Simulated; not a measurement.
# Gradients around a point defect in ZrO2 with arsenic replacing O

Defect: arsenic replacing O, cell charge -1, 48 atoms; a supercell of ZrO2 (baddeleyite type, P2_1/c) built from a computed structure from the Materials Project (it need not be an observed phase), with the ions relaxed around the defect (PBE).

```yaml
crystal:
  lattice:
    - [-6.02785, 5.22811, 5.25757]
    - [4.28012, -5.22811, 5.25757]
    - [6.02785, 5.22811, -5.25757]
  atoms:
    - { symbol: Zr, position: [0.88840, 0.76250, 0.84330] }
    - { symbol: Zr, position: [0.37136, 0.25574, 0.83352] }
    - { symbol: Zr, position: [0.37590, 0.75440, 0.33943] }
    - { symbol: Zr, position: [0.84036, 0.24075, 0.32901] }
    - { symbol: Zr, position: [0.46581, 0.53843, 0.66560] }
    - { symbol: Zr, position: [0.91605, 0.00472, 0.63095] }
    - { symbol: Zr, position: [0.91369, 0.49870, 0.13095] }
    - { symbol: Zr, position: [0.40740, 0.00451, 0.12702] }
    - { symbol: Zr, position: [0.58384, 0.49933, 0.36574] }
    - { symbol: Zr, position: [0.07631, 0.97303, 0.36157] }
    - { symbol: Zr, position: [0.07925, 0.48709, 0.86433] }
    - { symbol: Zr, position: [0.58190, 0.00008, 0.86569] }
    - { symbol: Zr, position: [0.12973, 0.24281, 0.15842] }
    - { symbol: Zr, position: [0.62199, 0.74240, 0.16139] }
    - { symbol: Zr, position: [0.62757, 0.24167, 0.65771] }
    - { symbol: Zr, position: [0.12416, 0.73618, 0.65247] }
    - { symbol: O, position: [0.49395, 0.45617, 0.11250] }
    - { symbol: O, position: [0.00854, 0.94853, 0.11456] }
    - { symbol: O, position: [0.97502, 0.45207, 0.61345] }
    - { symbol: O, position: [0.50644, 0.95503, 0.61505] }
    - { symbol: O, position: [0.33984, 0.20670, 0.20744] }
    - { symbol: O, position: [0.83239, 0.69828, 0.19731] }
    - { symbol: O, position: [0.84087, 0.20089, 0.71184] }
    - { symbol: O, position: [0.34836, 0.71987, 0.71166] }
    - { symbol: As, position: [0.14760, 0.31771, 0.45209] }
    - { symbol: O, position: [0.63794, 0.78578, 0.40536] }
    - { symbol: O, position: [0.63972, 0.28655, 0.90612] }
    - { symbol: O, position: [0.13993, 0.78385, 0.90067] }
    - { symbol: O, position: [0.63553, 0.47109, 0.60548] }
    - { symbol: O, position: [0.11805, 0.96225, 0.60008] }
    - { symbol: O, position: [0.11633, 0.45895, 0.10175] }
    - { symbol: O, position: [0.60523, 0.95603, 0.09451] }
    - { symbol: O, position: [0.38955, 0.54170, 0.39526] }
    - { symbol: O, position: [0.86092, 0.02104, 0.38951] }
    - { symbol: O, position: [0.88243, 0.53514, 0.89926] }
    - { symbol: O, position: [0.37710, 0.04138, 0.89515] }
    - { symbol: O, position: [0.86155, 0.71771, 0.59105] }
    - { symbol: O, position: [0.37931, 0.20619, 0.60165] }
    - { symbol: O, position: [0.35539, 0.71036, 0.09283] }
    - { symbol: O, position: [0.85383, 0.21111, 0.09414] }
    - { symbol: O, position: [0.68316, 0.81932, 0.80663] }
    - { symbol: O, position: [0.15902, 0.29379, 0.79348] }
    - { symbol: O, position: [0.16329, 0.78614, 0.29636] }
    - { symbol: O, position: [0.64168, 0.29223, 0.27457] }
    - { symbol: O, position: [0.50816, 0.54770, 0.89005] }
    - { symbol: O, position: [0.00887, 0.04341, 0.88272] }
    - { symbol: O, position: [0.97832, 0.54407, 0.37870] }
    - { symbol: O, position: [0.50796, 0.04665, 0.38170] }
```

Atom numbers follow the list; atoms alike are taken as one site, whose name carries the number of the first.

The defect sits at fractional position (0.1476, 0.3177, 0.4521).

The numbers come from a DFT calculation (PBE, plane waves and PAW, scalar-relativistic, 420 eV cutoff, Γ-centred 3×3×3 k-points, Fermi–Dirac smearing 0.01 eV, cell charge -1).

V_zz is the principal component of the electric field gradient with the largest magnitude, η = (V_xx − V_yy)/V_zz and C_Q = eQV_zz/h.

Moments used: Q(75As) = 311.0 mb; Q(91Zr) = -176.0 mb; Q(17O) = -25.58 mb.

The last gradient column comes from a run on the pure host: its own cell of 12 atoms at the same lattice, PBE, 5×5×5 k-points, ions relaxed with PBE. Small differences can come from the two k-meshes. Its pressure is 3 GPa.

Q: List the sites by distance from the defect with their parameters.

A: The run is not spin-polarised.

```csv
site,atoms alike,distance (Å),to the next image (Å),V_zz (10²¹ V/m²),η,C_Q (MHz),V_zz (η) in the pure host
As,1,0.00,8.56,-9.25,0.95,-69.5,O 1.11 (0.74)
Zr5,1,2.38,6.43,-10.71,0.56,45.6,5.46 (0.09)
Zr4,1,2.43,7.22,-14.03,0.97,59.7,5.46 (0.09)
Zr10,1,2.52,6.17,-9.89,0.69,42.1,5.46 (0.09)
Zr13,1,2.56,7.07,8.17,0.10,-34.8,5.46 (0.09)
O34,1,2.75,7.06,-1.90,0.05,1.18,1.11 (0.74)
Zr8,1,5.23,5.61,8.26,0.17,-35.2,5.46 (0.09)
O35,1,5.71,5.76,0.90,0.72,-0.554,1.11 (0.74)
```

The nearest sites are listed, then the nearest (where missing) and the farthest of each element: 8 of 48 sites, with |V_zz| up to 7.87 on the others.

Against the pure host, among the host's own atoms, the gradient tensor moves most on Zr5 at 2.38 Å, by 13.79 along its most changed direction (V_zz from 5.46 to -10.71); on O35, the farthest listed (5.71 Å), it moves by 0.51. On Zr4, Zr10 and O34 the largest value lies along another axis than in the host, so the two V_zz can't be compared directly.

The impurity has 4 Zr at 2.38–2.56 Å.

The defect repeats with the cell of 48 atoms, so it feels its images. Zr8 and O35 lie about as near to a second image as to the first, so V_zz and η there (zeros too) aren't those beside a lone defect. A uniform background compensates the cell's charge. Without spin–orbit coupling (the program notes it for Zr) the gradients can shift by some per cent, and by up to a factor of two, as the program warns. The cell keeps the host's lattice, and with the defect in it the PBE pressure is 9 GPa (in a charged cell this depends on the convention for the mean potential). Where η is near 1 the sign of V_zz means little.

The relaxation (8 steps) took 9 min of wall time (36 min of CPU time) and 4.1 GiB at its peak, on 4 threads of Arm Neoverse V2 (aarch64; 8 cores open to the job, memory cap 8.0 GiB, no GPU), a shared host with a load of 0.5 a core.
